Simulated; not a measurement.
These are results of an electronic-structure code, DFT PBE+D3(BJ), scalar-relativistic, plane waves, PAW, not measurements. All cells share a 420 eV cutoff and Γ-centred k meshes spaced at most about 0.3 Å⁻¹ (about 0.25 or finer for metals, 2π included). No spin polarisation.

Each guess is relaxed in cell and atoms at zero pressure, on a coarse mesh first where it starts far from rest and then on a converged one. The steps can't lower the symmetry of the start, but it can rise. Energies are static (0 K, no zero-point motion).

Two unrelaxed guesses for GaAs:

A.

Space group P-6m2 (No. 187). a = 4.282 Å, b = 4.282 Å, c = 3.780 Å, α = 90.00°, β = 90.00°, γ = 120.00°
```json
{"atom": "Ga", "site": "1e", "symmetry": "-6m2", "x": "0.6667", "y": "0.3333", "z": "0.0000"}
{"atom": "As", "site": "1a", "symmetry": "-6m2", "x": "0.0000", "y": "0.0000", "z": "0.0000"}
```

B.

Space group P6_3/mmc (No. 194). a = 4.282 Å, b = 4.282 Å, c = 7.560 Å, α = 90.00°, β = 90.00°, γ = 120.00°
```tsv
atom	site	symmetry	x	y	z
Ga	2b	-6m2	0.0000	0.0000	0.7500
As	2d	-6m2	0.3333	0.6667	0.7500
```

Task: Which guess leads to the lower structure, and by how much?

Result: B ends lower, by 70 meV/atom. A: P-6m2 at 30.0 Å³/atom → P-6m2 at 31.4 Å³/atom; B: P6_3/mmc at 30.0 Å³/atom → P6_3/mmc at 25.3 Å³/atom. Counting As atoms around Ga (those within 1.25 times the shortest such distance or 1.15 times the sum of covalent radii), the end of A and the end of B both have Ga 3. End of A. Conventional cell: a = 4.073 Å, c = 4.376 Å. Ga is surrounded by 3 As at 2.35 Å; As is surrounded by 3 Ga at 2.35 Å. End of B. Conventional cell: a = 4.080 Å, c = 7.032 Å. Ga is surrounded by 3 As at 2.36 Å; As is surrounded by 3 Ga at 2.36 Å.

Ends held by symmetry can be saddle points. Neither end is the lowest form computed: that has the zinc blende type, space group F-43m (No. 216), is reached from a Materials Project cell and lies 0.51 eV/atom below the better end. Even the lowest of the cells shown lies +0.20 eV/atom against the elements. Some candidate types were left out of the draw beforehand, so a known form may be missing.
